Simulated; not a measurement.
# BP: random displacements

These are results of DFT PBEsol, scalar-relativistic, plane waves, PAW, not measurements. Cutoff 420 eV, Γ-centred 6×6×6 k-points, Gaussian smearing of 0.05 eV. No spin polarisation. Energies are free energies at this smearing, counted from the undisturbed cell; pressure is positive in compression.

Zero of the scan (as given, not relaxed at this level):

```
B P
1.0
     4.53800    0.00000    0.00000
     0.00000   -4.53800    0.00000
     0.00000    0.00000   -4.53800
B P
4 4
Direct
  0.00000 0.50000 0.50000
  0.50000 0.00000 0.50000
  0.50000 0.50000 0.00000
  0.00000 0.00000 0.00000
  0.75000 0.75000 0.75000
  0.25000 0.25000 0.75000
  0.25000 0.75000 0.25000
  0.75000 0.25000 0.25000
```

The atoms are displaced (Å, in the unstrained cell):

```csv
atom,ux,uy,uz
B1,-0.007,0.011,0.046
B2,0.030,0.008,0.008
B3,-0.016,0.063,-0.019
B4,-0.029,-0.010,-0.032
P5,0.024,-0.020,0.018
P6,0.006,-0.007,-0.068
P7,0.026,-0.005,-0.002
P8,-0.034,-0.040,0.048
```

Strain (Voigt, engineering shear): (-0.0276, 0.0361, 0.0209, 0.0374, -0.0618, 0.0045).

(1) What are the energy change, the stress and the forces?

Results:

(1) ΔE = 91.6 meV/atom; stress (xx, yy, zz, yz, xz, xy; compression positive) (3.70, -12.24, -7.21, -6.21, 10.40, -0.84) GPa; gap on the mesh 0.08 eV.
```tsv
atom	Fx (eV/Å)	Fy	Fz
B1	0.04	0.06	-0.94
B2	-0.65	-0.19	-0.48
B3	-0.10	-1.64	0.77
B4	0.22	0.61	0.26
P5	-0.14	0.48	-0.16
P6	-0.14	0.19	1.76
P7	-0.14	-0.24	0.08
P8	0.90	0.73	-1.28
```

Run times: of two timed runs behind this (PBEsol single point; inputs of 8 atoms), the shorter needed 4.6 s of wall time and the longer 19 s, on 2 threads (processor not recorded). Launch command: `dft run input.yaml --threads 2 --pin off --max-ram 2560MiB --backend cpu --events-out ev --progress --plain --runs-dir out`. The program was a development build.
